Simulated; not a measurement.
Li2ZrN2 (P-3m1) from a database structure, relaxed with r2SCAN, was run in a PAW code under altered settings. All numbers are computed, without spin polarisation but where a row says otherwise.

```xyz
5
Lattice="3.2790 0.0000 0.0000 -1.6395 2.8397 0.0000 0.0000 0.0000 5.4279" Properties=species:S:1:pos:R:3 pbc="T T T"
Li    1.6395    0.9466    2.0851
Li    0.0000    1.8931    3.3429
Zr    0.0000    0.0000    0.0000
N     1.6395    0.9466    4.2172
N     0.0000    1.8931    1.2107
```

The base run's other keys:
```yaml
kpoints:
  mp_grid: { grid: [6, 6, 2] }
hamiltonian:
  xc: hse06
scf:
  occupations: { method: fixed }
  n_extra_bands: 5
```

It takes 13 iterations with 1003 plane waves at 420 eV and 14 k points, and leaves a mean stress of -2.22 GPa. The gap over this mesh is 2.771 eV. It ran on 4 threads of Arm Neoverse N1, on a shared host.

Outcomes, with energy and stress as changes against the base:
```
                                 setting    outcome  ΔF (meV/atom)  Δ mean stress (GPa)  gap on the mesh (eV)  iterations  wall time
PBE hybrid, exx coeff 1.0, omega 0.1 1/Å  converged              –                -10.1                 7.972          24       24 s
              hamiltonian.dispersion: d4  converged           -147                 -2.8                 2.771          13       17 s
```
A dash marks a value that wasn't obtained or can't be compared. Stress is positive in compression. The base took 17 s. The base's mesh is coarse for a hybrid, so its own values aren't converged.

- PBE hybrid, exx coeff 1.0, omega 0.1 1/Å. That is 100 % exact exchange, screened with ω = 0.1 1/Å, against HSE06's 25 % screened at 0.208 1/Å. The mean stress moves by -10.1 GPa and the gap on the mesh by +5.201 eV (to 7.972). Totals of different functionals aren't comparable. The program warns that on this mesh the truncation of the exchange isn't bounded, so part of the change can be an error of the mesh.
- hamiltonian.dispersion: d4. The free energy moves by -147 meV an atom, the mean stress by -2.8 GPa and the gap on the mesh by 0.000 eV (to 2.771). A pairwise correction adds to energy, forces and stress and leaves the bands alone.

The program warns that its thresholds are loose for a hybrid's stress.

The meshes of the hybrids are coarse, so their gaps aren't converged to the digits shown.
